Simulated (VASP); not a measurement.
# GeSe (Pnma) in VASP: a series of runs, part 2 of 2

VASP 6.6.1. The steps go on from the part before.

### 3 Relaxation of cell and atoms, PBE

This run uses another cell than the first one, of 24.51 Å³/atom, 1.086 times its volume.

INCAR

```
ALGO = Normal ; EDIFF = 1E-7
EDIFFG = -0.005 ; ENCUT = 600
GGA = PE ; IBRION = 2
ISIF = 3 ; ISMEAR = 0
KPAR = 2 ; LASPH = True
LCHARG = False ; LREAL = False
LWAVE = False ; NELM = 80
NSW = 90 ; PREC = Accurate
SIGMA = 0.03
```

KPOINTS

```
k-points
0
Gamma
  4 8 6
```

POSCAR

```
GeSe                                    
1.0
   11.1810604035      0.0000000000      0.0000000000
    0.0000000000      3.8893381181     -0.0000000000
    0.0000000000      0.0000000000      4.5086797966
  Ge              Se            
     4     4
Direct
     0.1262647302566407    0.7500000000000000    0.8830985544533143
     0.6262647302566408    0.7500000000000000    0.6169014455466857
     0.3737352697433594    0.2500000000000000    0.3830985544533141
     0.8737352697433592    0.2500000000000000    0.1169014455466859
     0.8527383792237330    0.7500000000000000    0.4991936751724357
     0.3527383792237332    0.7500000000000000    0.0008063248275643
     0.6472616207762670    0.2500000000000000    0.9991936751724357
     0.1472616207762669    0.2500000000000000    0.5008063248275643
```

Potentials or basis: VASP PAW PBE potentials, release 64 (Ge_d, Se).

Started as:

```bash
cat potpaw_PBE.64/Ge_d/POTCAR potpaw_PBE.64/Se/POTCAR > POTCAR
mpirun -np 2 vasp_std > vasp.out
```

OUTCAR:

```text
EDIFF = 1E-7
   EDIFFG = -0.005
   ENCUT = 600
   GGA = PE
   IBRION = 2
   ISIF = 3
   ISMEAR = 0
   LASPH = True
   LREAL = False
   NELM = 80
   NSW = 90
   PREC = Accurate

 ion  position               nearest neighbor table
   1  0.126  0.750  0.883-   6 2.59   8 2.61   8 2.61
   2  0.626  0.750  0.617-   5 2.59   7 2.61   7 2.61
   3  0.374  0.250  0.383-   8 2.59   6 2.61   6 2.61
   4  0.874  0.250  0.117-   7 2.59   5 2.61   5 2.61
   5  0.853  0.750  0.499-   2 2.59   4 2.61   4 2.61
   6  0.353  0.750  0.001-   1 2.59   3 2.61   3 2.61
   7  0.647  0.250  0.999-   4 2.59   2 2.61   2 2.61
   8  0.147  0.250  0.501-   3 2.59   1 2.61   1 2.61

  LATTYP: Found a simple orthorhombic cell.
 ALAT       =     3.8893381181
 B/A-ratio  =     1.1592408939
 C/A-ratio  =     2.8747977327

[... 329 lines left out ...]
  ---------------------------------------------------
  free energy    TOTEN  =       -33.87911223 eV

  energy without entropy =      -33.87911223  energy(sigma->0) =      -33.87911223

 E-fermi :   3.8140     XC(G=0):  -9.5974

 val. band max:        3.6773148983   @ k =   0.0000   0.0000   0.3333
 cond. band min:       4.5331122736   @ k =   0.0000   0.0000   0.0000
 fundamental gap:      0.8557973753
 Fermi energy:         3.8140407255

 k-point     1 :       0.0000    0.0000    0.0000
  band No.  band energies     occupation
      1     -20.8170      2.00000
      2     -20.8157      2.00000
      3     -20.8146      2.00000
      4     -20.8139      2.00000
      5     -20.8132      2.00000
      6     -20.8130      2.00000
[... 1213 lines left out ...]
     47       7.2482      0.00000
     48       7.2482      0.00000

 [... further k-points ...]

------------------------ aborting loop because EDIFF is reached ----------------------------------------

  FORCE on cell =-STRESS in cart. coord.  units (eV):
  Direction    XX          YY          ZZ          XY          YZ          ZX
  --------------------------------------------------------------------------------------
  -------------------------------------------------------------------------------------
  Total        0.0119538      0.0275297      0.0231517      0.0000000      0.0000000      0.0000000
  in kB        0.0974890      0.2245174      0.1888127      0.0000000      0.0000000      0.0000000
  external PRESSURE =       0.1702730 kB  Pullay stress =       0.0000000 kB
[... 23 lines left out ...]
  FREE ENERGIE OF THE ION-ELECTRON SYSTEM (eV)
  ---------------------------------------------------
  free  energy   TOTEN  =       -33.8791122323 eV

  energy  without entropy=      -33.8791122323  energy(sigma->0) =      -33.87911223

 reached required accuracy - stopping structural energy minimisation
```

It took 6.1 min on 2 MPI ranks of Intel Xeon 6975P-C (Granite Rapids), shared host; peak memory 0.69 GiB.

What came out:

| Item | Value |
| --- | --- |
| Free energy | -33.8791 eV |
| Relaxed volume | 24.56 Å³/atom |
| Relaxed cell | a = 11.185 Å, b = 3.884 Å, c = 4.523 Å, α = 90.00°, β = 90.00°, γ = 90.00° |
| Space group after relaxing (to 0.05 Å) | Pnma (No. 62) |
| Energy gained by relaxing | 0.0 meV/atom |
| Ionic steps | 4 |
| Pressure after relaxing | 0.0 GPa |
| Largest force after relaxing | 0.004 eV/Å |
| Band gap on the k mesh | 0.86 eV, indirect (least direct gap 0.95 eV) |

Forces on the atoms (eV/Å):
```
Ge   0.000  0.000 -0.003
Ge   0.000  0.000  0.003
Ge   0.000  0.000 -0.003
Ge   0.000  0.000  0.003
Se  -0.003  0.000  0.003
Se  -0.003  0.000 -0.003
Se   0.003  0.000  0.003
Se   0.003  0.000 -0.003
```

The path:
```tsv
step	energy change (eV)	largest force (eV/Å)	pressure (GPa)	volume (Å³)
1	0.0000	0.0096	0.01	196.07
2	0.0000	0.0086	0.01	196.11
3	-0.0001	0.0067	0.02	196.22
4	-0.0002	0.0040	0.02	196.45
```

Final structure:
```yaml
crystal:
  lattice:
    - [11.18477, 0.00000, 0.00000]
    - [0.00000, 3.88377, 0.00000]
    - [0.00000, 0.00000, 4.52253]
  atoms:
    - { symbol: Ge, position: [0.12651, 0.75000, 0.88227] }
    - { symbol: Ge, position: [0.62651, 0.75000, 0.61773] }
    - { symbol: Ge, position: [0.37349, 0.25000, 0.38227] }
    - { symbol: Ge, position: [0.87349, 0.25000, 0.11773] }
    - { symbol: Se, position: [0.85282, 0.75000, 0.49907] }
    - { symbol: Se, position: [0.35282, 0.75000, 0.00093] }
    - { symbol: Se, position: [0.64718, 0.25000, 0.99907] }
    - { symbol: Se, position: [0.14718, 0.25000, 0.50093] }
```

Levels at points of the mesh, in eV from the valence-band top:
```csv
k point,band 38,band 39,band 40,band 41,band 42,band 43
"(0.00, 0.00, 0.00)",-0.99,-0.73,-0.09,0.86,2.66,2.66
"(0.50, 0.00, 0.00)",-1.55,-0.36,-0.36,2.31,2.31,2.46
"(0.00, 0.50, 0.00)",-1.38,-1.14,-1.14,1.13,1.13,1.37
"(0.50, 0.50, 0.00)",-1.45,-1.45,-1.45,1.53,1.53,1.53
"(0.00, 0.00, 0.50)",-0.88,-0.36,-0.36,1.34,1.34,1.98
"(0.50, 0.00, 0.50)",-0.56,-0.47,-0.47,1.38,1.38,1.94
"(0.00, 0.50, 0.50)",-1.95,-1.35,-1.35,2.87,2.87,3.23
"(0.50, 0.50, 0.50)",-1.37,-1.37,-1.37,2.67,2.67,2.67
```

A k mesh can miss the band edges.
